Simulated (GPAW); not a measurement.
SiC (Moissanite 3C):

```
Si C
1.0
     0.00000    2.17900    2.17900
     2.17900    0.00000    2.17900
     2.17900    2.17900    0.00000
Si C
1 1
Direct
  0.00000 0.00000 0.00000
  0.25000 0.25000 0.25000
```

Program: GPAW 26.7.0. Alike in all runs: no spin polarisation; cell as given; smearing fermi-dirac 0.05 eV.

Question: Order these runs on this cell by their pressure, lowest first.
A. level BP86; potentials or basis PAW data sets generated in the run's folder for this functional, pw; k mesh 10 × 10 × 10; cutoff (eV) 800; maxiter 150; band path GXWKGLUWLK,UX; band points 80
B. level LDA; potentials or basis the program's PAW data sets (release 1.2.1) made for this functional, pw; k mesh 8 × 8 × 8; cutoff (eV) 650; maxiter 120; convergence default
C. level TASK; potentials or basis GPAW PAW data sets (gpaw-data 1.2.1), pw; k mesh 10 × 10 × 10; cutoff (eV) 800; maxiter 150; band path GXWKGLUWLK,UX; band points 60
D. level WC; potentials or basis PAW data sets generated in the run's folder for this functional, pw; k mesh 10 × 10 × 10; cutoff (eV) 800; maxiter 150; band path GXWKGLUWLK,UX; band points 80

Answer: B (-3.2 GPa), D (0.9 GPa), A (5.6 GPa), C (8.3 GPa).

Caveats: the PAW data sets were made with another functional, which shifts forces and pressure a little (some runs); the cutoff is short for stress and forces, so pressures can be off by a GPa or more (some runs).

Not every run made on this cell is shown here.

Wall-clock times with 2 atoms in the input: LDA single point, 4.4 s; BP86 band structure, 23 s; WC band structure, 29 s; TASK band structure, 66 s. They ran on one thread of Arm Neoverse V1 or Arm Neoverse V2. Each time covers all that its run computed. The hosts were shared with other jobs.
